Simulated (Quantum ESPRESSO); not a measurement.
**AlAs under changes of volume**

One of the cells (22.675 Å³/atom); the others are scaled copies at fixed shape and fractional positions:

```
CELL_PARAMETERS angstrom
0.00000 2.83040 2.83040
2.83040 0.00000 2.83040
2.83040 2.83040 0.00000
ATOMIC_POSITIONS crystal
As 0.75000 0.75000 0.75000
Al 0.00000 0.00000 0.00000
```

```yaml
Program: Quantum ESPRESSO 7.5
Functional: PBE
Potentials_or_basis: SSSP 1.3 efficiency PBE
Cutoff: 748 eV
Density_cutoff: 5987 eV
k_mesh: 8 × 8 × 8
Occupations: fermi-dirac, width 0.05 eV
Spin: no spin polarisation
```

```csv
volume (Å³/atom),energy over the lowest point (meV/atom),pressure (GPa),gap on the mesh (eV)
21.314,52.96,8.3,1.31
21.768,32.38,6.3,1.35
22.221,17.31,4.4,1.39
22.675,7.20,2.7,1.43
23.128,?,?,?
23.582,0.00,-0.1,1.49
24.035,2.07,-1.3,1.52
```

**Question.** What does the run at 23.128 Å³/atom give?

**Answer.** Energy over the lowest point 1.58 meV/atom; pressure 1.2 GPa; gap on the mesh 1.46 eV.

Worked out: A Birch-Murnaghan fit of order 3 (a polynomial in V^(-2/3)) to the other rows has its minimum at 23.54 Å³/atom with B0 = V·E''(V) = 68 GPa and B' = 4.2. It gives 1.58 meV/atom at 23.128 Å³/atom, against the run's 1.58, and -dE/dV = 1.2 GPa, against 1.2. A straight line through the other rows of the gap, of slope 1.74 eV per unit of ln V, gives 1.46 eV, against the run's 1.46.

Energies are extrapolated to zero smearing.

A mesh can miss the band edges. Spin-orbit coupling on As is left out.

Time and hardware: 7 timed runs behind this (PBE single point; inputs of 2 atoms) took 18 to 23 s of wall time each (median 18 s), on one thread of Intel Xeon Platinum 8375C (Ice Lake). Launch command: `OMP_NUM_THREADS=1 pw.x -in pw.in > pw.out`. The hosts were shared, so the times are rough.
